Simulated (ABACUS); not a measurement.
# GaP (F-43m) in ABACUS: a series of runs, part 2 of 2

ABACUS 3.10.1.

### 3 Relaxation of cell and atoms, LDA

File run_abacus.py:

```python
"""ABACUS run from a structure file: ASE reads it, the script writes STRU, KPT and INPUT."""
import re
import subprocess
import spglib
from ase import Atoms
from ase.io import read
from ase.units import Bohr

atoms = read("GaP.cif")
cell, frac, numbers = spglib.standardize_cell((atoms.cell[:], atoms.get_scaled_positions(), atoms.numbers), to_primitive=True, symprec=1e-4)
atoms = Atoms(numbers=numbers, cell=cell, scaled_positions=frac, pbc=True)  # the primitive cell
atoms = atoms[(-atoms.numbers).argsort(kind="stable")]  # ABACUS lists atoms element by element
pseudo = {'Ga': 'Ga.upf', 'P': 'P.upf'}
orbital = {'Ga': 'Ga_confined-atom_8au_3s3p2d.orb', 'P': 'P_confined-atom_7au_2s2p1d.orb'}
magmoms = None
kmesh = [7, 7, 7]
params = {
    'suffix': 'GaP',
    'calculation': 'cell-relax',
    'basis_type': 'lcao',
    'pseudo_dir': './',
    'orbital_dir': './',
    'symmetry': 1,
    'dft_functional': 'pz',
    'ecutwfc': 114,
    'pseudo_rcut': 10,
    'nspin': 1,
    'nbands': 17,
    'ks_solver': 'genelpa',
    'smearing_method': 'fd',
    'smearing_sigma': 0.00367493,
    'scf_thr': 1e-07,
    'scf_nmax': 100,
    'mixing_type': 'broyden',
    'mixing_beta': 0.7,
    'cal_force': 1,
    'cal_stress': 1,
    'out_mul': 1,
    'relax_nmax': 60,
    'force_thr_ev': 0.01,
    'relax_method': 'cg',
    'out_stru': 1,
    'stress_thr': 0.5,
}

symbols = atoms.get_chemical_symbols()
elements = list(dict.fromkeys(symbols))
lines = ["ATOMIC_SPECIES"] + [f"{e} {atoms.get_masses()[symbols.index(e)]:.4f} {pseudo[e]}" for e in elements]
if orbital:
    lines += ["", "NUMERICAL_ORBITAL"] + [orbital[e] for e in elements]
lines += ["", "LATTICE_CONSTANT", f"{1 / Bohr:.10f}", "", "LATTICE_VECTORS"]
lines += [" ".join(f"{x:.10f}" for x in v) for v in atoms.cell]
lines += ["", "ATOMIC_POSITIONS", "Direct"]
for e in elements:
    lines += ["", e, "0.0", str(symbols.count(e))]
    for i, p in enumerate(atoms.get_scaled_positions(wrap=False)):
        if symbols[i] == e:
            mag = "" if magmoms is None else " mag " + " ".join(str(x) for x in (magmoms[i] if isinstance(magmoms[i], list) else [magmoms[i]]))
            lines.append(" ".join(f"{x:.10f}" for x in p) + " 1 1 1" + mag)
open("STRU", "w").write("\n".join(lines) + "\n")
open("KPT", "w").write("K_POINTS\n0\nGamma\n%d %d %d 0 0 0\n" % tuple(kmesh))
open("INPUT", "w").write("INPUT_PARAMETERS\n" + "".join(f"{k:<20s}{v}\n" for k, v in params.items()))

done = subprocess.run(['mpirun', '-np', '4', 'abacus'])
if done.returncode:
    raise SystemExit(done.returncode)
log = open("OUT.GaP/running_cell-relax.log").read()
print("final energy (eV):", re.findall(r"FINAL_ETOT_IS (\S+)", log))
```

File GaP.cif:

```cif
data_GaP
_cell_length_a 5.45050000
_cell_length_b 5.45050000
_cell_length_c 5.45050000
_cell_angle_alpha 90.00000000
_cell_angle_beta 90.00000000
_cell_angle_gamma 90.00000000
_space_group_name_H-M_alt 'F-43m'
_space_group_name_Hall 'F -4 2 3'
_space_group_IT_number 216
loop_
_space_group_symop_operation_xyz
'x,y,z'
'y,-x,-z'
'-x,-y,z'
'-y,x,-z'
'x,-y,-z'
'y,x,z'
'-x,y,-z'
'-y,-x,z'
'z,x,y'
'-z,y,-x'
'z,-x,-y'
'-z,-y,x'
'-z,x,-y'
'z,y,x'
'-z,-x,y'
'z,-y,-x'
'y,z,x'
'-x,-z,y'
'-y,z,-x'
'x,-z,-y'
'-y,-z,x'
'x,z,y'
'y,-z,-x'
'-x,z,-y'
'x,y+1/2,z+1/2'
'y,-x+1/2,-z+1/2'
'-x,-y+1/2,z+1/2'
'-y,x+1/2,-z+1/2'
'x,-y+1/2,-z+1/2'
'y,x+1/2,z+1/2'
'-x,y+1/2,-z+1/2'
'-y,-x+1/2,z+1/2'
'z,x+1/2,y+1/2'
'-z,y+1/2,-x+1/2'
'z,-x+1/2,-y+1/2'
'-z,-y+1/2,x+1/2'
'-z,x+1/2,-y+1/2'
'z,y+1/2,x+1/2'
'-z,-x+1/2,y+1/2'
'z,-y+1/2,-x+1/2'
'y,z+1/2,x+1/2'
'-x,-z+1/2,y+1/2'
'-y,z+1/2,-x+1/2'
'x,-z+1/2,-y+1/2'
'-y,-z+1/2,x+1/2'
'x,z+1/2,y+1/2'
'y,-z+1/2,-x+1/2'
'-x,z+1/2,-y+1/2'
'x+1/2,y,z+1/2'
'y+1/2,-x,-z+1/2'
'-x+1/2,-y,z+1/2'
'-y+1/2,x,-z+1/2'
'x+1/2,-y,-z+1/2'
'y+1/2,x,z+1/2'
'-x+1/2,y,-z+1/2'
'-y+1/2,-x,z+1/2'
'z+1/2,x,y+1/2'
'-z+1/2,y,-x+1/2'
'z+1/2,-x,-y+1/2'
'-z+1/2,-y,x+1/2'
'-z+1/2,x,-y+1/2'
'z+1/2,y,x+1/2'
'-z+1/2,-x,y+1/2'
'z+1/2,-y,-x+1/2'
'y+1/2,z,x+1/2'
'-x+1/2,-z,y+1/2'
'-y+1/2,z,-x+1/2'
'x+1/2,-z,-y+1/2'
'-y+1/2,-z,x+1/2'
'x+1/2,z,y+1/2'
'y+1/2,-z,-x+1/2'
'-x+1/2,z,-y+1/2'
'x+1/2,y+1/2,z'
'y+1/2,-x+1/2,-z'
'-x+1/2,-y+1/2,z'
'-y+1/2,x+1/2,-z'
'x+1/2,-y+1/2,-z'
'y+1/2,x+1/2,z'
'-x+1/2,y+1/2,-z'
'-y+1/2,-x+1/2,z'
'z+1/2,x+1/2,y'
'-z+1/2,y+1/2,-x'
'z+1/2,-x+1/2,-y'
'-z+1/2,-y+1/2,x'
'-z+1/2,x+1/2,-y'
'z+1/2,y+1/2,x'
'-z+1/2,-x+1/2,y'
'z+1/2,-y+1/2,-x'
'y+1/2,z+1/2,x'
'-x+1/2,-z+1/2,y'
'-y+1/2,z+1/2,-x'
'x+1/2,-z+1/2,-y'
'-y+1/2,-z+1/2,x'
'x+1/2,z+1/2,y'
'y+1/2,-z+1/2,-x'
'-x+1/2,z+1/2,-y'
loop_
_atom_site_label
_atom_site_type_symbol
_atom_site_symmetry_multiplicity
_atom_site_Wyckoff_symbol
_atom_site_fract_x
_atom_site_fract_y
_atom_site_fract_z
_atom_site_occupancy
Ga1 Ga 4 a 0.0000000000 0.0000000000 0.0000000000 1
P1 P 4 c 0.2500000000 0.2500000000 0.2500000000 1
```

Potentials or basis: PseudoDojo NC SR 0.4.1 LDA stringent, DZP LCAO (the cutoffs set its grid).

The run is started by

```bash
> OMP_NUM_THREADS=1 python run_abacus.py > log
```

The run converged. Its results:

```yaml
Free_energy: -6936.8840 eV
Relaxed_volume: 19.88 Å³/atom
Relaxed_cell: a = 3.831 Å, b = 3.831 Å, c = 3.831 Å, α = 60.00°, β = 60.00°, γ = 60.00°
Space_group_after_relaxing_to_0.05_Å: F-43m (No. 216)
Energy_gained_by_relaxing: 2.0 meV/atom
Ionic_steps: 3
Pressure_after_relaxing: 0.0 GPa
Mulliken_charges: Ga -0.20; P +0.20 e
```

Step by step:
```tsv
step	energy change (eV)	largest force (eV/Å)	pressure (GPa)	volume (Å³)
1	0.0000	0.0000	-1.53	40.48
2	-0.0021	0.0000	1.05	39.32
3	-0.0040	0.0000	0.03	39.76
```

Final structure:
```cif
data_structure
_symmetry_space_group_name_H-M 'P 1'
_symmetry_Int_Tables_number 1
_cell_length_a 3.8310
_cell_length_b 3.8310
_cell_length_c 3.8310
_cell_angle_alpha 60.000
_cell_angle_beta 60.000
_cell_angle_gamma 60.000
_cell_volume 39.76
loop_
_atom_site_label
_atom_site_type_symbol
_atom_site_fract_x
_atom_site_fract_y
_atom_site_fract_z
_atom_site_occupancy
Ga1 Ga 0.00000 0.00000 0.00000 1
P1 P 0.25000 0.25000 0.25000 1
```

Caveat: the atomic orbitals were generated for these runs and aren't a published set; Mulliken charges move with the basis; the basis of atomic orbitals isn't converged, which shifts pressures, moduli and gaps. Zero-point motion and thermal expansion aren't in these numbers.

### 4 Single point, MS2

File INPUT:

```
INPUT_PARAMETERS
suffix              GaP
calculation         scf
basis_type          pw
pseudo_dir          ./
symmetry            1
dft_functional      MGGA_X_MS2+GGA_C_REGTPSS
ecutwfc             94
pseudo_rcut         10
nspin               1
nbands              19
ks_solver           dav
smearing_method     fd
smearing_sigma      0.00367493
scf_thr             1e-08
scf_nmax            100
mixing_type         broyden
mixing_beta         0.7
cal_force           1
cal_stress          1
mixing_tau          1
out_chg             1
kpar                4
```

File STRU:

```
ATOMIC_SPECIES
Ga 69.7230 Ga_ONCV_PBE-1.2.upf
P 30.9738 P_ONCV_PBE-1.2.upf

LATTICE_CONSTANT
1.8897261246

LATTICE_VECTORS
0.0000000000 2.7252500000 2.7252500000
2.7252500000 0.0000000000 2.7252500000
2.7252500000 2.7252500000 0.0000000000

ATOMIC_POSITIONS
Direct

Ga
0.0
1
0.0000000000 0.0000000000 0.0000000000 1 1 1

P
0.0
1
0.7500000000 0.7500000000 0.7500000000 1 1 1
```

File KPT:

```
K_POINTS
0
Gamma
5 5 5 0 0 0
```

Potentials or basis: SG15 ONCV 1.2 PBE, plane waves.

The run is started by

```bash
> OMP_NUM_THREADS=1 mpirun -np 4 abacus > log
```

running log:

```text
ABACUS v3.10.1

               Atomic-orbital Based Ab-initio Computation at UStc

 ------------------------------------------------------------------------------------

 READING GENERAL INFORMATION
                           global_out_dir = OUT.GaP/
                           global_in_card = INPUT
                               pseudo_dir = ./
                              orbital_dir =
                                    DSIZE = 4
                                    GSIZE = 1

 READING UNITCELL INFORMATION
                                    ntype = 2
                  lattice constant (Bohr) = 1.88973
              lattice constant (Angstrom) = 1

 READING ATOM TYPE 1
                               atom label = Ga
                      L=0, number of zeta = 1
                      L=1, number of zeta = 1
                      L=2, number of zeta = 1
             number of atom for this type = 1

 READING ATOM TYPE 2
                               atom label = P
                      L=0, number of zeta = 1
                      L=1, number of zeta = 1
                      L=2, number of zeta = 1
             number of atom for this type = 1

                        TOTAL ATOM NUMBER = 2
DIRECT COORDINATES
    atom                   x                   y                   z     mag                  vx                  vy                  vz
taud_Ga1            0.0000000000        0.0000000000        0.0000000000  0.0000        0.0000000000        0.0000000000        0.0000000000
taud_P1            0.7500000000        0.7500000000        0.7500000000  0.0000        0.0000000000        0.0000000000        0.0000000000

                          Volume (Bohr^3) = 273.178
                             Volume (A^3) = 40.4807

 Lattice vectors: (Cartesian coordinate: in unit of a_0)
                   +0            +2.72525            +2.72525
             +2.72525                  +0            +2.72525
             +2.72525            +2.72525                  +0
 Reciprocal vectors: (Cartesian coordinate: in unit of 2 pi/a_0)
            -0.183469           +0.183469           +0.183469
            +0.183469           -0.183469           +0.183469
            +0.183469           +0.183469           -0.183469
 The esolver type has been set to : ksdft_pw
[... 200 lines left out ...]
 SELF-CONSISTENT
 -------------------------------------------
                                 init_chg = atomic

 PW ALGORITHM --------------- ION=   1  ELEC=   1--------------------------------
 Notice: Threshold on eigenvalues was too large.
 hsover_error=0.18 > DRHO=0.138547
 Origin diag ethr = 0.01
 New diag ethr = 0.000769705

 Density error is 0.108771997407
                          Error Threshold = 0.000769705234521
----------------------------------------------------------
     Energy           Rydberg                 eV
----------------------------------------------------------
 E_KohnSham     -142.3303342762      -1936.5035444004
 E_Harris       -143.5626610467      -1953.2702102775
 E_Fermi        0.7953537525         10.8213429596
----------------------------------------------------------
[... 99 lines left out ...]
 Density error is 2.58584736664e-09
                          Error Threshold = 2.51918241422e-10
----------------------------------------------------------
     Energy           Rydberg                 eV
----------------------------------------------------------
 E_KohnSham     -142.5877845138      -1940.0063345835
 E_KS(sigma->0) -142.5877845138      -1940.0063345835
 E_Harris       -142.5872072322      -1939.9984802653
 E_band         -1.1492870089        -15.6368519585
 E_one_elec     -77.4655722578       -1053.9731815368
 E_Hartree      50.8271553161        691.5389254305
 E_xc           -19.4717436840       -264.9266640983
 E_Ewald        -96.4776238881       -1312.6454143789
 E_entropy(-TS) -0.0000000000        -0.0000000001
 E_descf        0.0000000000         0.0000000000
 E_exx          0.0000000000         0.0000000000
 E_Fermi        0.7621671192         10.3698156497
----------------------------------------------------------

 charge density convergence is achieved
 final etot is -1940.0063346 eV
 EFERMI = 10.36981565 eV

 STATE ENERGY(eV) AND OCCUPATIONS    NSPIN == 1
 1/3 kpoint (Cartesian) = 0.0000 0.0000 0.0000 (4279 pws)
       1       -4.72416      0.0160000
       2       -4.72416      0.0160000
       3       -4.72416      0.0160000
       4       -4.60868      0.0160000
       5       -4.60868      0.0160000
       6       -4.14663      0.0160000
[... 53 lines left out ...]
      18        25.7546        0.00000
      19        25.7546        0.00000

------------------------------------------------------------------------------------------
 TOTAL-FORCE (eV/Angstrom)
------------------------------------------------------------------------------------------
                       Ga1         0.0000000000         0.0000000000         0.0000000000
                        P1         0.0000000000         0.0000000000         0.0000000000
------------------------------------------------------------------------------------------

----------------------------------------------------------------
 TOTAL-STRESS (KBAR)
----------------------------------------------------------------
       414.6941005474         0.0000000000         0.0000000000
         0.0000000000       414.6941005474        -0.0000000000
         0.0000000000        -0.0000000000       414.6941005474
----------------------------------------------------------------
 TOTAL-PRESSURE: 414.694101 KBAR

 --------------------------------------------
 !FINAL_ETOT_IS -1940.0063345835101245 eV
 --------------------------------------------
```

The run converged, but a check on its numbers failed (symmetry, net force, bounds or a known fault of this set-up), so they aren't taken as properties of the crystal.

Caveat: the pressure on the cell as given is tens of GPa; the potentials were made for another functional, which shifts forces and pressure; an odd mesh through Γ misses points on the zone boundary, where band edges often lie.

### 5 Single point, BP86

run_abacus.py, as its differences from that of step 3:

```diff
@@ -3,4 +3,2 @@
 import subprocess
-import spglib
-from ase import Atoms
 from ase.io import read
@@ -8,26 +6,23 @@
 
-atoms = read("GaP.cif")
-cell, frac, numbers = spglib.standardize_cell((atoms.cell[:], atoms.get_scaled_positions(), atoms.numbers), to_primitive=True, symprec=1e-4)
-atoms = Atoms(numbers=numbers, cell=cell, scaled_positions=frac, pbc=True)  # the primitive cell
+atoms = read("POSCAR")
 atoms = atoms[(-atoms.numbers).argsort(kind="stable")]  # ABACUS lists atoms element by element
 pseudo = {'Ga': 'Ga.upf', 'P': 'P.upf'}
-orbital = {'Ga': 'Ga_confined-atom_8au_3s3p2d.orb', 'P': 'P_confined-atom_7au_2s2p1d.orb'}
+orbital = {}
 magmoms = None
-kmesh = [7, 7, 7]
+kmesh = [6, 6, 6]
 params = {
     'suffix': 'GaP',
-    'calculation': 'cell-relax',
-    'basis_type': 'lcao',
+    'calculation': 'scf',
+    'basis_type': 'pw',
     'pseudo_dir': './',
-    'orbital_dir': './',
     'symmetry': 1,
-    'dft_functional': 'pz',
-    'ecutwfc': 114,
+    'dft_functional': 'GGA_X_B88+GGA_C_P86',
+    'ecutwfc': 81,
     'pseudo_rcut': 10,
     'nspin': 1,
-    'nbands': 17,
-    'ks_solver': 'genelpa',
+    'nbands': 19,
+    'ks_solver': 'dav',
     'smearing_method': 'fd',
     'smearing_sigma': 0.00367493,
-    'scf_thr': 1e-07,
+    'scf_thr': 1e-08,
     'scf_nmax': 100,
@@ -37,8 +32,4 @@
     'cal_stress': 1,
-    'out_mul': 1,
-    'relax_nmax': 60,
-    'force_thr_ev': 0.01,
-    'relax_method': 'cg',
-    'out_stru': 1,
-    'stress_thr': 0.5,
+    'out_chg': 1,
+    'kpar': 4,
 }
@@ -66,3 +57,3 @@
     raise SystemExit(done.returncode)
-log = open("OUT.GaP/running_cell-relax.log").read()
+log = open("OUT.GaP/running_scf.log").read()
 print("final energy (eV):", re.findall(r"FINAL_ETOT_IS (\S+)", log))
```

File POSCAR:

```
GaP
1.0
    0.0000000000      2.7252500000      2.7252500000
    2.7252500000      0.0000000000      2.7252500000
    2.7252500000      2.7252500000      0.0000000000
Ga P
1 1
Direct
    0.0000000000      0.0000000000      0.0000000000
    0.7500000000      0.7500000000      0.7500000000
```

Potentials or basis: PseudoDojo NC SR 0.5 PBE standard, plane waves.

The run is started by

```bash
> OMP_NUM_THREADS=1 python run_abacus.py > log
```

Hardware: 4 MPI ranks of AMD EPYC 9R45 (Zen 5), shared host.

The run converged. Its results:

* Free energy: -2273.2221 eV
* Pressure: 3.2 GPa
* Band gap on the k mesh: 1.64 eV, indirect (least direct gap 1.77 eV)

Levels at points of the mesh, in eV from the valence-band top:
```tsv
k point	band 7	band 8	band 9	band 10	band 11	band 12
(0.00, 0.00, 0.00)	0.00	0.00	0.00	1.77	3.88	3.88
(0.50, 0.50, 0.50)	-6.64	-1.12	-1.12	1.64	4.72	4.72
(0.50, 0.50, 0.00)	-6.78	-2.68	-2.68	1.67	1.83	10.55
```

Caveat: the potentials were made for another functional, which shifts forces and pressure.

### 6 Overview

```csv
task,level,potentials or basis,cell,k mesh,cutoff (eV),SCF threshold on the density,eigensolver,max steps of the relaxation,force threshold,optimiser,gap on the mesh (eV),pressure (GPa)
single point,LDA,"PseudoDojo NC SR 0.4.1 LDA stringent, DZP LCAO (the cutoffs set its grid)",as given,7 × 7 × 7,1551,1e-07,genelpa,-,-,-,1.46,-1.5
relaxation of cell and atoms,LDA,"PseudoDojo NC SR 0.4.1 LDA stringent, DZP LCAO (the cutoffs set its grid)",relaxed,7 × 7 × 7,1551,1e-07,genelpa,60,0.01 eV/Å,cg,-,0.0
single point,BP86,"PseudoDojo NC SR 0.5 PBE standard, plane waves",as given,6 × 6 × 6,1102,1e-08,dav,-,-,-,1.64,3.2
```

Alike in all rows: no spin polarisation; smearing fermi-dirac 0.05 eV.

Caveats: the atomic orbitals were generated for these runs and aren't a published set (some runs); the basis of atomic orbitals isn't converged, which shifts pressures, moduli and gaps (some runs); an odd mesh through Γ misses points on the zone boundary, where band edges often lie (some runs); the potentials were made for another functional, which shifts forces and pressure (some runs).

Total energies depend on the potentials used, so only differences within one code and one set of settings carry meaning.

### 7 Against experiment

Step 2. The gap isn't set beside the deposited one, since this odd mesh misses points on the zone boundary.

Step 5. Measured gap of GaP: 2.34 eV (indirect; 10 K; quoted in “Stacking defects in GaP nanowires: Electronic structure and optical properties”, 2018, arxiv:1810.01194). This calculation gives 1.64 eV (-0.70 eV). Spin-orbit coupling on Ga is left out. The value is that of BP86 on a finite k mesh, which can miss the band edges, without temperature or zero-point motion.
